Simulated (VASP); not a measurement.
# Mode Grüneisen parameters at the zone centre: which SCF threshold (eV) is enough?

VASP 6.6.1, mode Grüneisen parameters at the zone centre with PBEsol. Wanted: mode Grüneisen parameters within 0.05.

How a row was found: one setting at a time is tightened, the rest of the input stays as it is, and the loosest value from which all tighter runs agree with the tightest within half of the tolerance is taken.

| Material | SCF threshold (eV) |
|---|---|
| MgS (Fm-3m) | 1e-7 |
| KI (Fm-3m) | 1e-7 |
| GaP (F-43m) | 0.0001 |
| GaN (F-43m) | 0.0001 |
| BAs (F-43m) | 0.0001 |
| BeTe (F-43m) | 0.0001 |

Time and hardware: 6 timed runs behind this (PBEsol relaxation) took 6.2 to 26 min of wall time each (median 14 min), on 2 MPI ranks of various AMD EPYC and Intel Xeon processors. Shared hosts.
